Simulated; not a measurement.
The system is SiO2.

```
Si O
1.0
     5.06907    0.00000    0.00000
    -2.53454    4.38995    0.00000
     0.00000    0.00000    8.55849
Si O
4 8
Direct
  0.33333 0.66667 0.43713
  0.33333 0.66667 0.06287
  0.66667 0.33333 0.56287
  0.66667 0.33333 0.93713
  0.42126 0.00000 0.00000
  0.33333 0.66667 0.25000
  0.66667 0.33333 0.75000
  0.00000 0.57874 0.50000
  0.57874 0.57874 0.00000
  0.57874 0.00000 0.50000
  0.42126 0.42126 0.50000
  0.00000 0.42126 0.00000
```

The cell comes from a database or a generator and needn't be the stable form of this composition.

```yaml
Program: an electronic-structure code
Task: relaxation of cell and atoms
Functional: BLYP
Dispersion: D3(BJ)
Potentials_or_basis: built-in PAW
Cutoff: "420 eV (not typed: the program's choice for these potentials)"
k_mesh: 6 × 6 × 3
Occupations: fermi-dirac, width 0.05 eV
Spin: no spin polarisation
```

At the start: volume 15.87 Å³/atom.

Question: How do energy, volume and symmetry change on relaxing?

Answer: It ends after 10 steps and the volume is 15.52 Å³/atom (-2.2 %); space group P6_322 (No. 182, to 0.05 Å).

The path:
| step | energy change (eV) | largest force (eV/Å) | volume (Å³) |
| --- | --- | --- | --- |
| 1 | 0.0000 | 0.2724 | 190.45 |
| 2 | -0.0175 | 0.1981 | 191.73 |
| 3 | -0.0279 | 0.0918 | 193.11 |
| 4 | -0.0343 | 0.0639 | 192.87 |
| 5 | -0.0706 | 0.0331 | 189.31 |
| 6 | -0.0804 | 0.0128 | 187.83 |
| 7 | -0.0845 | 0.0011 | 186.92 |
| 8 | -0.0735 | 0.0009 | 186.92 |
| 9 | -0.0763 | 0.0007 | 186.28 |
| 10 | -0.0738 | 0.0006 | 186.28 |

Final structure:
```
CELL_PARAMETERS angstrom
4.99608 0.00000 0.00000
-2.49804 4.32673 0.00000
0.00000 0.00000 8.61751
ATOMIC_POSITIONS crystal
Si 0.33333 0.66667 0.43691
Si 0.33333 0.66667 0.06309
Si 0.66667 0.33333 0.56309
Si 0.66667 0.33333 0.93691
O 0.39780 0.00000 0.00000
O 0.33333 0.66667 0.25000
O 0.66667 0.33333 0.75000
O 0.00000 0.60220 0.50000
O 0.60220 0.60220 0.00000
O 0.60220 0.00000 0.50000
O 0.39780 0.39780 0.50000
O 0.00000 0.39780 0.00000
```

Caveat: the plane-wave basis is chosen anew once the cell has moved, so the energies of steps on either side of that aren't comparable; the pressure holds a Pulay correction of +0.6 GPa for the finite cutoff; the PAW data sets come from PBE, with cores solved anew for the run's functional, which leaves a small shift of forces and pressure.

The BLYP+D3(BJ) cell relaxation behind this (12 atoms in its input) took 24 s on 4 threads of Arm Neoverse V2, with a peak memory of 0.52 GiB. Launch command: `dft run input.yaml --threads 4 --pin off --max-ram 11264MiB --backend cpu --events-out ev --progress --plain --runs-dir out`. The host was shared with other jobs. The program was a development build.
